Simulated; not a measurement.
# YbN: restoring forces

YbN is deformed so: atom 2 (N) moved by (0.000, 0.000, 0.030) Å. What stress and forces result, by LAPW, PAW and all-electron datasets made for the crystal?

Computed with an electronic-structure code (DFT PBE, scalar-relativistic, unless a step's input says otherwise).

### Step 1. The system as given

Symmetry: Fm-3m, No. 225, cubic system. The conventional cell has a = 4.785 Å, b = 4.785 Å, c = 4.785 Å, α = 90.00°, β = 90.00°, γ = 90.00°. Yb (site symmetry m-3m) is surrounded by 6 N at 2.39 Å. N (site symmetry m-3m) is surrounded by 6 Yb at 2.39 Å.

As a file:

```xyz
2
Lattice="0.0000 2.3926 2.3926 2.3926 0.0000 2.3926 2.3926 2.3926 0.0000" Properties=species:S:1:pos:R:3 pbc="T T T"
Yb    0.0000    0.0000    0.0000
N     2.3926    2.3926    2.3926
```

Atoms are numbered in the order of the input: Yb1, N2.

### Step 2. After the deformation

Space group Fm-3m before, I4mm after.

### Step 3. Full-potential LAPW

File input.yaml:

```yaml
crystal:
  lattice:
    - [0.0, 2.3926, 2.3926]
    - [2.3926, 0.0, 2.3926]
    - [2.3926, 2.3926, 0.0]
  atoms:
    - { symbol: Yb, position: [0.0, 0.0, 0.0] }
    - { symbol: "N", position: [0.5062693304, 0.5062693304, 0.4937306696] }
kpoints:
  mp_grid: { grid: [12, 12, 12] }
scf:
  occupations: { method: fermi_dirac, width: 0.05 }
hamiltonian:
  xc: pbe
  pseudopotentials: { kind: all_electron, lapw: { basis_error: 0.00025 } }
output:
  forces: true
  stress: true
  eigenvalues: true
```

Log, shortened:

```text
LAPW: plane waves up to 10.140 Å⁻¹, error target 2.5e-4 eV per atom; small_component_spin mean_spin; N in spheres of 0.967 Å, 7 of its electrons in bands, Dirac shells []; Yb in spheres of 1.395 Å, 40 of its electrons in bands, Dirac shells []
[...]
Pseudopotentials: kind: all_electron
Pseudopotential: Yb, LAPW, valence charge 40, Koelling and Harmon's equation, gaussian nucleus
Pseudopotential: N, LAPW, valence charge 7, Koelling and Harmon's equation, gaussian nucleus
Functional definition: PBE
[...]
Crystal: 2 atoms, lattice volume = 27.393 Å³
Basis set: ecut = 391.72749413947855 eV, 531 PW (Γ), exchange–correlation at level 2
Bands: 29, of which v1, the nominal top of the filled ones, is band 24 counted from 1 (23 counted from 0)
Symmetry: 8 space group operations
Space group: I4mm (ITA 107), of the structure as read, at distance tolerance 3.0e-5 Å
k-points: 163 of 1728 (time reversal used)
[...]
SCF iter   1: F=—  HF=-384045.406019 eV  |F-HF|=—  |Δ(HF+E_count)|=         —  Δρ=2.06e-1  dr2=1.64e1  ethr=3.49e-2  ⟨swp⟩=2.0  Hψ=28709  notcnv=0
[...]
the basis was enlarged: its passes take 5.4 MiB over the memory plan, 1 of 1 planned eigensolver slots
[...]
SCF iter  16: F=-384035.635413 eV  HF=-384035.635413 eV  |F-HF|=2.62e-9  |Δ(HF+E_count)|=   9.26e-9  Δρ=4.40e-6  dr2=3.72e-9  ethr=3.75e-10  ⟨swp⟩=2.0  Hψ=14326  notcnv=0
[...]
SCF converged after 16 iterations
Free energy (F): -384035.635413 eV
[...]
E sigma→0 (E₀):  -384035.621595 eV
Entropy (-TS):   -0.027635 eV (-13.818 meV/atom)
Fermi energy:    17.292248 eV
[...]
--- Forces (eV/Å), atoms counted from 1 ---
  atom   1  Yb     0.00000000     0.00000000     0.12364211
  atom   2  N      0.00000000     0.00000000    -0.12364397
[...]
--- Stress (GPa, compression-positive) ---
        1.290320       0.000000       0.000000
        0.000000       1.290320      -0.000000
        0.000000      -0.000000       1.459205
  P = ⅓ Tr σ = 1.3466 GPa (13.466 kbar)
--- Band table (eV; the first three rows and the last of 163) ---
[...]
```

Wall time 2.8 min (1 thread, shared host).

Result: pressure 1.35 GPa; no gap; largest force 0.124 eV/Å.

### Step 4. PAW on the default files

input.yaml, as its differences from that of step 3:

```diff
@@ -14,3 +14,3 @@
   xc: pbe
-  pseudopotentials: { kind: all_electron, lapw: { basis_error: 0.00025 } }
+  pseudopotentials: { kind: paw }
 output:
@@ -19 +19,2 @@
   eigenvalues: true
+  efg: { contact_densities: true }
```

Log, shortened:

```text
Yb: output.efg is read without spin–orbit coupling, which moves field gradients at and beside such atoms by some per cent and up to a factor of two; PAW files take it under magnetization.noncollinear and magnetization.spin_orbit
[...]
Pseudopotentials: kind: paw
Pseudopotential: Yb, paw, valence charge 24, recommended cutoff 420 eV (normal)
Pseudopotential: N, paw, valence charge 5, recommended cutoff 420 eV (normal)
[... 1 set-up line as earlier in the session ...]
[...]
Crystal: 2 atoms, lattice volume = 27.393 Å³
Basis set: ecut = 420 eV, 531 PW (Γ), exchange–correlation on 48×48×48 points (8 copies of the dense FFT grid, shifted against one another)
Bands: 19, of which v1, the nominal top of the filled ones, is band 15 counted from 1 (14 counted from 0)
[... 2 set-up lines as earlier in the session ...]
[...]
  atom   1  Yb     0.00000000     0.00000000     0.12334779
  atom   2  N      0.00000000     0.00000000    -0.12334928
[...]
--- Stress (GPa, compression-positive) ---
        1.274010       0.000000       0.000000
        0.000000       1.274010       0.000000
        0.000000       0.000000       1.443469
  P = ⅓ Tr σ = 1.3305 GPa (13.305 kbar)
--- PAW observables at the nuclei: V_zz in 10²¹ V/m², potentials from the cell's mean, atoms counted from 1 ---
  atom   1  Yb V_zz =    -0.054376   η = 0.0000   by run symmetry: allowed
            electrostatic potential = -13564.022952 V   contact ρ = 6429069.253518 e/Å³
  atom   2  N  V_zz =    +0.001295   η = 0.0000   by run symmetry: allowed
            electrostatic potential = -523.992690 V   contact ρ = 1416.113413 e/Å³
--- Band table (eV; the first three rows and the last of 163) ---
  k-point 0: bands = ["-35.0645", "-6.8544", "-6.8533", "-6.8533", "2.1624", "14.2735", "14.2742", "14.2742", "15.1379", "15.3123", "15.3123", "15.3125", "16.6352", "16.6352", "16.6360", "19.7352", "19.8686", "19.8774", "19.8774"]
[...]
```

Run time: 13 s. Hardware: 1 thread, shared host.

Read from it: pressure 1.33 GPa; no gap; largest force 0.123 eV/Å; Vzz Yb1 -0.05 (η = 0.00), N2 0 (by symmetry or below 0.004) (10²¹ V/m²).

### Step 5. All-electron PAW on datasets made for the crystal

input.yaml, as its differences from that of step 4:

```diff
@@ -14,3 +14,3 @@
   xc: pbe
-  pseudopotentials: { kind: paw }
+  pseudopotentials: { kind: all_electron, datasets: crystal }
 output:
```

Log, shortened:

```text
[...]
Yb: output.efg is read without spin–orbit coupling, which moves field gradients at and beside such atoms by some per cent and up to a factor of two; PAW files take it under magnetization.noncollinear and magnetization.spin_orbit
[...]
[... 1 set-up line as earlier in the session ...]
Pseudopotential: Yb, paw, valence charge 24, recommended cutoff 340 eV (normal), Koelling and Harmon's equation, gaussian nucleus
Pseudopotential: N, paw, valence charge 5, recommended cutoff 340 eV (normal), Koelling and Harmon's equation, gaussian nucleus
[... 1 set-up line as earlier in the session ...]
[...]
Crystal: 2 atoms, lattice volume = 27.393 Å³
Basis set: ecut = 340 eV, 387 PW (Γ), exchange–correlation on 48×48×48 points (8 copies of the dense FFT grid, shifted against one another)
Bands: 19, of which v1, the nominal top of the filled ones, is band 15 counted from 1 (14 counted from 0)
[... 1 set-up line as earlier in the session ...]
[...]
  atom   1  Yb     0.00000000     0.00000000     0.12362483
  atom   2  N      0.00000000     0.00000000    -0.12362284
[...]
--- Stress (GPa, compression-positive) ---
        1.289089       0.000000       0.000000
        0.000000       1.289089       0.000000
        0.000000       0.000000       1.458341
  P = ⅓ Tr σ = 1.3455 GPa (13.455 kbar)
--- PAW observables at the nuclei: V_zz in 10²¹ V/m², potentials from the cell's mean, atoms counted from 1 ---
  atom   1  Yb V_zz =    -0.056444   η = 0.0000   by run symmetry: allowed
            electrostatic potential = -13564.211750 V   contact ρ = 6426399.834813 e/Å³
  atom   2  N  V_zz =    +0.001418   η = 0.0000   by run symmetry: allowed
            electrostatic potential = -524.051373 V   contact ρ = 1416.373674 e/Å³
--- Band table (eV; the first three rows and the last of 163) ---
  k-point 0: bands = ["-33.4887", "-5.2766", "-5.2755", "-5.2755", "3.7587", "15.8670", "15.8677", "15.8677", "16.7289", "16.9058", "16.9058", "16.9059", "18.2293", "18.2293", "18.2301", "21.3353", "21.4593", "21.4681", "21.4681", "23.7710"]
[...]
```

Run time: 70 s. Hardware: 1 thread, shared host.

Result: pressure 1.35 GPa; no gap; largest force 0.124 eV/Å; Vzz Yb1 -0.06 (η = 0.00), N2 0 (by symmetry or below 0.004) (10²¹ V/m²).

### Step 6. Side by side

Stress (GPa, compression positive):

| method | xx | yy | zz | yz | xz | xy |
| --- | --- | --- | --- | --- | --- | --- |
| LAPW | 1.29 | 1.29 | 1.46 | 0.00 | 0.00 | 0.00 |
| PAW | 1.27 | 1.27 | 1.44 | 0.00 | 0.00 | 0.00 |
| crystal datasets | 1.29 | 1.29 | 1.46 | 0.00 | 0.00 | 0.00 |

Forces (eV/Å):

| atom | LAPW x | LAPW y | LAPW z | PAW x | PAW y | PAW z | crystal datasets x | crystal datasets y | crystal datasets z |
| --- | --- | --- | --- | --- | --- | --- | --- | --- | --- |
| Yb1 | 0.000 | 0.000 | 0.124 | 0.000 | 0.000 | 0.123 | 0.000 | 0.000 | 0.124 |
| N2 | 0.000 | 0.000 | -0.124 | 0.000 | 0.000 | -0.123 | 0.000 | 0.000 | -0.124 |

| method | pressure (GPa) | largest force (eV/Å) | Vzz Yb1 (10²¹ V/m²) | SCF cycles, all passes | time |
| --- | --- | --- | --- | --- | --- |
| LAPW | 1.35 | 0.124 | – | 16 | 2.8 min |
| PAW | 1.33 | 0.123 | -0.05 | 8 | 13 s |
| crystal datasets | 1.35 | 0.124 | -0.06 | 16 | 70 s |

### Step 7. Summary of results

```
                                 quantity                                           value
                                 pressure  LAPW 1.35, PAW 1.33, crystal datasets 1.35 GPa
largest shear or deviatoric stress (LAPW)                                        0.11 GPa
               force on N2 along the move                                     -0.124 eV/Å
```

**Reading.** The force on N2 points against the move, a stiffness of 4.12 eV/Å² with all periodic images moving together. No run of the undeformed cell stands beside it, so the pressure holds what the given cell had before the change. PAW: stress within 0.02 GPa of LAPW, forces within 1 meV/Å. Crystal datasets: stress within 0.01 GPa of LAPW, forces within 1 meV/Å. No U acts on the open f shell, so these are results of the method and may differ from the real material's. Spin-orbit coupling is left out, though the cell holds Yb; in elements this heavy it can shift bands and gaps by tenths of an eV. YbN has an odd count of electrons, so a run without spin can force a false metal and spoil its energy.
